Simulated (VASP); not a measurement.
Runs of VASP 6.6.1 on SrMg2. It takes space group P-3m1 (No. 164, trigonal). The conventional cell has a = 4.002 Å, b = 4.002 Å, c = 15.095 Å, α = 90.00°, β = 90.00°, γ = 120.00°. Sr (site symmetry 3m) is surrounded by 3 Mg at 3.59 Å and 6 Sr at 4.00 Å. Mg (site symmetry 3m) is surrounded by 6 Mg at 3.04 to 3.10 Å. Around Mg (site symmetry 3m) lie 3 Mg at 3.10 Å. The cell comes from a database or a generator and needn't be the stable form of this composition.

| task | level | cell | cutoff (eV) | smearing | atoms held fixed (from 0) | gap on the mesh (eV) | pressure (GPa) | largest force (eV/Å) |
| --- | --- | --- | --- | --- | --- | --- | --- | --- |
| single point | PBEsol | as given | 500 | gaussian 0.02 eV | - | none | -0.6 | 0.12 |
| density of states | BLYP | as given | 520 | tetrahedron | - | none | 0.9 | 0.11 |
| single point | PBE+D2 | as given | 520 | methfessel-paxton 0.1 eV | - | none | (a) | (b) |
| relaxation of the atoms | PBEsol | atoms relaxed from: atoms moved at random, drawn with an rms of 0.1 Å | 520 | methfessel-paxton 0.2 eV | [0] | none | -0.6 | - |

Alike in all rows: potentials or basis VASP PAW PBE potentials, release 64 (Sr_sv, Mg); no spin polarisation; k mesh 8 × 8 × 2.

Problem. Estimate the missing entries.

Solution. (a) -2.0; (b) 0.16.

Caveats: the PAW data sets were made with another functional, which shifts forces and pressure a little (some runs); tetrahedron occupations give inexact forces and stress in metals (some runs); atom-pairwise D2, TS and ULG terms overbind metals (some runs); pairwise dispersion overbinds metals, which lowers pressure and volume (some runs).

A k mesh can miss the band edges, and the runs leave out spin-orbit coupling on Sr.

A gap of «none» marks a metal or a gap under the smearing width.

Run times: 4 timed runs behind this (inputs of 6 atoms) took 1.7 to 54 min of wall time each, on one MPI rank of AMD EPYC 7R43 (Zen 3). Of these: PBE+D2 single point, 1.7 min; PBEsol single point, 2 min; PBEsol relaxation, 54 min. Launch command of the longest: `mpirun -np 1 vasp_std > vasp.out`. Each time covers all that its run computed. The hosts were shared with other jobs.
